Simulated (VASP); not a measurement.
Write the native input for VASP 6.6.1 that does the following.

| Quantity | Value |
| --- | --- |
| Task | single point |
| Functional | PBE |
| Potentials or basis | VASP PAW PBE potentials, release 64 (Al, Ir) |
| Cutoff | 520 eV |
| k mesh | 14 × 14 × 14 |
| Occupations | fermi-dirac, width 0.05 eV |
| Spin | no spin polarisation |
| Dipole correction | no |
| Further INCAR settings | ALGO = Fast; EDIFF = 1e-06; NBANDS = 13 |

The structure of AlIr lies in POSCAR:

```
AlIr
1.0
    3.0143869170      0.0000000000      0.0000000000
    0.0000000000      3.0143869170      0.0000000000
    0.0000000000      0.0000000000      3.0143869170
Al Ir
1 1
Direct
    0.0000000000      0.0000000000      0.0000000000
    0.5000000000      0.5000000000      0.5000000000
```

The cell comes from a database or a generator and needn't be the stable form of this composition.

The cell isn't the ideal one: volume scaled by 1.02.

The input as run:

INCAR

```
SYSTEM = AlIr
PREC = Accurate
ENCUT = 520
EDIFF = 1E-6
ISMEAR = -1
SIGMA = 0.05
LREAL = .False.
LASPH = .True.
NELM = 80
ALGO = Fast
ISIF = 2
LWAVE = .False.
LCHARG = .False.
GGA = PE
NBANDS = 13
```

KPOINTS

```
regular mesh
0
Gamma
  14 14 14
  0 0 0
```

Potentials or basis: VASP PAW PBE potentials, release 64 (Al, Ir).

Launch:

```console
$ cat potpaw_PBE.64/Al/POTCAR potpaw_PBE.64/Ir/POTCAR > POTCAR
$ mpirun -np 1 vasp_std > vasp.out
```

Results of the run:

* Pressure: 0.5 GPa
* Band gap on the k mesh: none (metal or under the smearing width)

Wall time 11 s on 1 thread of Intel(R) Xeon(R) 6975P-C (Granite Rapids), on a shared host, peak memory 0.17 GiB.
